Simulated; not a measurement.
The system is SnS.

```xyz
4
Lattice="2.0740 -5.7400 0.0000 2.0740 5.7400 0.0000 0.0000 0.0000 4.1770" Properties=species:S:1:pos:R:3 pbc="T T T"
Sn    2.0740    4.3624    3.1327
Sn    2.0740   -4.3624    1.0442
S     2.0740    1.7335    3.1327
S     2.0740   -1.7335    1.0442
```

Measurements of this composition are mostly on another form, of space group No. 62.

Base run:

| Property | Result |
| --- | --- |
| Program | unnamed code |
| Functional | revPBE |
| Potentials or basis | built-in PAW |
| Cutoff | 420 eV (not typed: the program's choice for these potentials) |
| k mesh | 7 × 7 × 7 |
| Occupations | fermi-dirac, width 0.05 eV |
| Spin | no spin polarisation |

Its results: band gap on the k mesh 0.88 eV, indirect (least direct gap 1.00 eV); pressure -0.1 GPa; largest force 0.406 eV/Å.

Problem. The run is repeated on the same cell with these changes: functional from revPBE to BLYP. What comes out?

Solution. Band gap on the k mesh 0.99 eV, indirect (least direct gap 1.13 eV); pressure 2.8 GPa; largest force 0.374 eV/Å.

Caveats: the k mesh misses the band edges, so the gap on the mesh is wider than the one along the path; spin-orbit coupling is left out, which moves the levels of the heavy elements; the cell was measured hot, at 905 K; the PAW data sets come from PBE, with cores solved anew for the run's functional, which leaves a small shift of forces and pressure.

Wall times with 4 atoms in the input: BLYP band structure, 13 s; revPBE band structure, 20 s. They ran on 2 threads of Intel Xeon at 2.7 GHz. Launch command: `dft run input.yaml --threads 2 --pin off --max-ram 5632MiB --backend cpu --events-out ev --progress --plain --runs-dir out`. The times give a sense of scale, and aren't a controlled comparison. The hosts were shared, so the times are rough. The program was a development build.
